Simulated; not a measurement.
Energy ranking of YHg structures

These are results of DFT PBE, scalar-relativistic, plane waves, PAW, not measurements. Settings: cutoff 420 eV, Γ-centred meshes no coarser than 0.19 Å⁻¹ for metals and 0.3 Å⁻¹ for insulators (2π included), Gaussian smearing.

Temperature and zero-point effects are left out. Only the structures computed here compete, so a lower one can exist. For metals, differences of a few meV/atom aren't resolved. Spin–orbit coupling is left out. No run is spin-polarised.

```tsv
#	started from	space group	atoms	V (Å³/atom)	ΔE (meV/atom)	gap on mesh (eV)
1	database cell	Pm-3m (No. 221)	2	25.9	0	0.00
2	CoSn type	P6/mmm (No. 191)	6	32.8	401	0.00
3	zinc blende type	F-43m (No. 216)	2	38.5	827	0.00
```

The lowest structure: Space group Pm-3m (No. 221), cubic, a = 3.728 Å. Y has 8 Hg at 3.23 Å and 6 Y at 3.73 Å; Hg has 8 Y at 3.23 Å and 6 Hg at 3.73 Å. Its energy against the elements is -0.52 eV/atom. Formation energies are uncorrected and refer to the lowest elemental structures computed at the same level.

Space group Pm-3m (No. 221). a = 3.728 Å, b = 3.728 Å, c = 3.728 Å, α = 90.00°, β = 90.00°, γ = 90.00°
```json
{"atom": "Y", "site": "1b", "symmetry": "m-3m", "x": "0.5000", "y": "0.5000", "z": "0.5000"}
{"atom": "Hg", "site": "1a", "symmetry": "m-3m", "x": "0.0000", "y": "0.0000", "z": "0.0000"}
```

The second: Space group P6/mmm (No. 191), hexagonal, a = 6.808 Å, c = 4.901 Å. Y is coordinated by 4 Hg at 3.14 Å, 4 Y at 3.40 Å and 2 Hg at 3.40 Å; around Hg on Wyckoff site a (1 atom of the primitive cell) lie 6 Y at 3.40 Å; around Hg on Wyckoff site d (2 atoms of the primitive cell) lie 6 Y at 3.14 Å.

Cost: 10 of the runs behind this needed 7.2 s to 7.9 min of wall time each (median 12 s), on 1 to 2 threads of various AMD EPYC, Arm Neoverse and Intel Xeon processors (where recorded). Some hosts were shared with other jobs. The program was a development build.
